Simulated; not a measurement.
What does this script print? It uses the DFT code, driven from Python.

The script, `eucoo3_plus_u.py`:
```python
"""How the states of EuCoO3 follow the Hubbard U."""

import dft
import numpy as np
import pandas as pd
from pymatgen.core import Lattice, Structure
from pymatgen.io.ase import AseAtomsAdaptor


def count_gap(report):
    # lowest empty less highest filled band, counting bands; zero where they overlap
    return max(report.get("gap_by_band_count_ev") or 0.0, 0.0)

pmg_structure = Structure(
    Lattice([[3.770115, 0.0, 0.0], [0.0, 3.770115, 0.0], [0.0, 0.0, 3.770115]]),
    ["Eu", "Co", "O", "O", "O"],
    [
        [0.5, 0.5, 0.5],
        [0.0, 0.0, 0.0],
        [0.5, 0.0, 0.0],
        [0.0, 0.5, 0.0],
        [0.0, 0.0, 0.5],
    ],
)
crystal = dft.Crystal.from_ase(AseAtomsAdaptor.get_atoms(pmg_structure)).moments(Eu=4.9, Co=-1.8)

setup = (
    crystal.calculation()
    .functional("pbesol", dispersion="d3bj")
    .basis(16 * dft.Ha, xc_grid=2)
    .kpoints(spacing=0.52)
    .occupations("cold", width=0.2)
    .spin(dft.SpinTreatment.COLLINEAR)
    .mixing("msr1")
    .eigensolver("auto", full_accuracy=True)
    .scf(tolerance=1e-07)
    .band_table()
)
rows = []
for u in [2.0, 4.0, 6.0, 8.0]:
    data = setup.hubbard("Eu", "f", u_eff=u, projectors="atomic").run().report
    shell = data["hubbard"]["n_scf"]
    rows.append((u, count_gap(data), sum(shell) / len(shell), max(abs(m) for m in data["site_moments_mub"]), data["n_iterations"]))
print(pd.DataFrame(rows, columns=["U_eff eV", "gap by band count eV", "Eu f occupation (projector)", "largest moment muB", "iterations"]).round(4).to_string(index=False))
print("eigenvalues of the first occupation matrix at the last U, by spin:")
for channel in data["hubbard"]["n_eig"][0]:
    print("  ", " ".join(f"{n:.3f}" for n in channel))
```

Running `python eucoo3_plus_u.py` prints:
```text
DeckWarning: where an SCF of this run starts from atoms to list the orders of its open shells and the search before its SCF finds no orbital order (open_shell_order_search_failed says so), Eu (site 0, from 0) starts with 6.32 μB on its 4f shell, in the place [...]
RunWarning: this result may not be the lowest state: the search that chose the orbital order of this run's first SCF chose it before the averaged state at its number of f electrons had converged (6 electrons in the spin channel that it searched, by shell). In [...]
RunWarning: the search for the orbital order of the open f shells gave the SCF no order (48 iterations), because in the lowest order that it found, or in one that it could not distinguish from it, an f shell holds a non-integer number of electrons (it [...]
 U_eff eV  gap by band count eV  Eu f occupation (projector)  largest moment muB  iterations
      2.0                   0.0                       6.5644              6.3590         111
      4.0                   0.0                       6.5433              6.3605          62
      6.0                   0.0                       6.5262              6.3591          60
      8.0                   0.0                       6.4925              6.3393          67
eigenvalues of the first occupation matrix at the last U, by spin:
   0.450 1.000 1.000 1.001 1.001 1.001 1.001
   0.003 0.003 0.003 0.004 0.009 0.009 0.009
```
(Warnings from the package without file and line, shortened, repeats left out.)

From U = 2 to 8 eV the largest site moment goes from 6.36 to 6.34 μB.

What to keep in mind:
- Open f shells: with a Hubbard U, without spin-orbit coupling; the state reached hangs on the start and needn't be the lowest.
- Dispersion corrections can be off by several per cent in the lattices of metals, and by several GPa in the pressure at a fixed cell.
- U, its shell and the double counting are chosen to explore, and aren't derived for this compound.
- The mesh is modest for a metal, so energies can be off by several to tens of meV an atom and pressures by half a GPa or more; differences at equal mesh fare better.
- A gap by band count of zero or less means overlapping bands, a metal.
- This cell is a computed structure, which may not be the phase found in nature.
- Gaps and levels are Kohn-Sham values on a finite set of k-points, without spin-orbit coupling.
- Shell occupations and the effect of U depend on the projectors; a run with no .spin step is spin-unpolarised, and each U may end in a state that isn't the lowest.
- Wall time of the script: 13 min on 1 thread of Arm Neoverse V2, on a shared host, peak memory 0.83 GiB.

(A comment or docstring line of the script was reworded after the run, the code is as it ran.)
